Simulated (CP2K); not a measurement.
V: equation of state with LDA

V:

```
V
1.0
     2.62293    0.00000    0.00000
    -0.87431    2.47292    0.00000
    -0.87431   -1.23646    2.14161
V
1
Direct
  0.00000 0.00000 0.00000
```

```
Program                             : CP2K 2026.2
Task                                : equation of state
Functional                          : LDA
Potentials or basis                 : GTH_POTENTIALS V GTH-PADE-q13; TZVP-MOLOPT-PBE-GTH basis
Density cutoff                      : 6123 eV
k mesh                              : 12 × 12 × 12
Occupations                         : fermi-dirac, width 0.1 eV
Spin                                : collinear spin, ferromagnetic start
Starting moments                    : [2.0] μB
SCF solver                          : diagonalisation with k points
Quickstep method                    : GPW
EPS_DEFAULT                         : 1.0E-9
EPS_SCF                             : 1.0E-6
MAX_SCF                             : 150
SCF_GUESS                           : ATOMIC
k points reduced by the point group : yes
Mesh centred on Gamma               : yes
CHOLESKY                            : OFF
EPS_EIGVAL                          : 1.0E-7
MIXING METHOD                       : BROYDEN_MIXING
MIXING ALPHA                        : 0.2
NBUFFER                             : 10
NGRIDS                              : 4
Basis sets                          : V TZVP-MOLOPT-PBE-GTH-q13
Potentials                          : V GTH-PADE-q13 of GTH_POTENTIALS
MULTIPLICITY of the start           : 4
ADDED_MOS                           : [11, 14]
REL_CUTOFF (Ry)                     : 60 Ry
MIXING BETA (1/bohr)                : 1.5 1/bohr
CUTOFF of the grids                 : 450 Ry
```

```
Equilibrium volume : 12.62 Å³/atom (rough: see the caveat)
Bulk modulus       : 207 GPa (rough)
```

Energy against volume, from the lowest point:
```
volume (Å³/atom)  energy (meV/atom)
          13.058               0.00
          13.336              14.68
          13.613              35.40
          13.891              61.55
          14.169              92.61
          14.447             128.08
          14.725             167.53
```

All runs of the series together: 14 min on 2 threads of Arm Neoverse V2 (shared host).

Caveat: the minimum lies near or beyond the end of the volumes run; the basis of atomic orbitals isn't converged, which shifts pressures, moduli and gaps.
